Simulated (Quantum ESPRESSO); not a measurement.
# ZrB in Quantum ESPRESSO: convergence with density cutoff

Input of the first run (density cutoff 180 Ry); the others differ in this setting and in those tied to it:

File pw.in:

```
&CONTROL
  calculation = 'scf'
  prefix = 'pwscf'
  outdir = './tmp'
  pseudo_dir = './pseudo'
  tprnfor = .true.
  tstress = .true.
  disk_io = 'nowf'
/
&SYSTEM
  ibrav = 0
  nat = 2
  ntyp = 2
  ecutwfc = 45
  ecutrho = 180
  nbnd = 13
  occupations = 'smearing'
  smearing = 'gaussian'
  degauss = 0.00367493
/
&ELECTRONS
  conv_thr = 4d-10
  electron_maxstep = 120
  mixing_beta = 0.5
/
ATOMIC_SPECIES
Zr    91.2240 zr_pbesol_v1.uspp.F.UPF
B     10.8100 b_pbesol_v1.4.uspp.F.UPF
CELL_PARAMETERS angstrom
   0.0000000000    2.3250000000    2.3250000000
   2.3250000000    0.0000000000    2.3250000000
   2.3250000000    2.3250000000    0.0000000000
ATOMIC_POSITIONS crystal
Zr    -0.0050220000    0.0044570000   -0.0059990000
B      0.5025700000    0.4970830000    0.5037590000
K_POINTS automatic
10 10 10 0 0 0
```

Potentials or basis: GBRV 1.5 PBEsol.

Command:

```console
$ OMP_NUM_THREADS=1 pw.x -in pw.in > pw.out
```

The cell isn't the ideal one: atoms moved at random, drawn with an rms of 0.02 Å.

Hardware: 1 thread of Arm Neoverse V1, on a shared host.

| density cutoff | energy less the tightest run, at zero smearing (meV/atom) | SCF cycles | CPU time (s) | peak memory (GiB) |
| --- | --- | --- | --- | --- |
| 180 Ry | 0.04 | 8 | 83 | 0.13 |
| 225 Ry | 0.05 | 8 | 83 | 0.14 |
| 270 Ry | 0.01 | 8 | 86 | 0.16 |
| 315 Ry | -0.01 | 8 | 85 | 0.17 |
| 360 Ry | -0.01 | 8 | 86 | 0.19 |
| 450 Ry | 0.00 | 8 | 87 | 0.22 |
| 540 Ry | 0.00 | 8 | 89 | 0.25 |
| 720 Ry | 0.00 | 8 | 90 | 0.32 |

Against the tightest run, the energy stays within 1 meV/atom from 180 Ry on. The tightest run that finished is the yardstick and may itself not be fully converged.

Quantum ESPRESSO was version 7.5.
